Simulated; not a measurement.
MnRh:

```
Rh Mn
1.0
     2.77893    0.00000    0.00000
     0.00000    2.77893    0.00000
     0.00000    0.00000    3.56000
Rh Mn
1 1
Direct
  0.50000 0.50000 0.50000
  0.00000 0.00000 0.00000
```

Base run:

- Program: an electronic-structure code
- Functional: PBEsol
- Potentials or basis: all-electron LAPW, scalar-relativistic
- Cutoff: 273 eV (chosen from the basis error)
- Basis error allowed: 0.001 eV/atom
- k mesh: 7 × 7 × 6
- Occupations: fermi-dirac, width 0.05 eV
- Spin: collinear spin, ferromagnetic start
- Starting moments: [0.6, 4.0] μB

Its results: pressure -9.4 GPa; net moment 3.24 μB per cell; site moments Rh +0.04; Mn +3.18 μB.

After a change of settings the same cell gave: pressure 7.5 GPa; net moment 3.19 μB per cell; site moments Rh +0.07; Mn +3.11 μB. Which change was it?
A. functional from PBEsol to BLYP
B. functional from PBEsol to LDA
C. functional from PBEsol to RPBE
D. functional from PBEsol to revPBE

A.

BLYP binds less tightly than PBEsol, so the same cell stands under more pressure.

Caveats: the k mesh is thin for a metal, which can move the energy by tens of meV per atom.

Runs at the PBE level aren't shown here.

Wall times with 2 atoms in the input: revPBE band structure, 44 s; RPBE band structure, 44 s; BLYP band structure, 50 s; PBEsol band structure, 58 s; LDA band structure, 98 s. They ran on 2 threads of AMD EPYC (Zen 3). The times give a sense of scale, and aren't a controlled comparison. The hosts were shared with other jobs. The program was a development build.
